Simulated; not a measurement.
Runs of the program on MnS. It takes space group Fm-3m (No. 225, cubic). Conventional cell: a = 5.209 Å, b = 5.209 Å, c = 5.209 Å, α = 90.00°, β = 90.00°, γ = 90.00°. Mn (site symmetry m-3m) is surrounded by 6 S at 2.60 Å. S (site symmetry m-3m) is surrounded by 6 Mn at 2.60 Å.

```csv
level,pressure (GPa),moment (μB)
r2SCAN,0.5,4.98
PBEsol,(b),(a)
PBE,-2.9,(c)
LDA,-11.6,4.57
```

Alike in all rows: task band structure; potentials or basis all-electron LAPW, scalar-relativistic; spin collinear, ferromagnetic start; cell as given; k mesh 9 × 9 × 9; cutoff (eV) 217; smearing fermi-dirac 0.05 eV; basis error allowed 0.001 eV/atom.

**Question.** Estimate the missing entries.

**Answer.** (a) 4.69; (b) -7.3; (c) 4.71.

Caveats: a cell with one magnetic atom can't hold antiferromagnetic order, which such compounds often take.

Cost: 4 timed runs behind this (inputs of 2 atoms) took 13 to 26 s of wall time each, on 2 threads of Arm Neoverse V2. The hosts were shared with other jobs. The program was a development build.
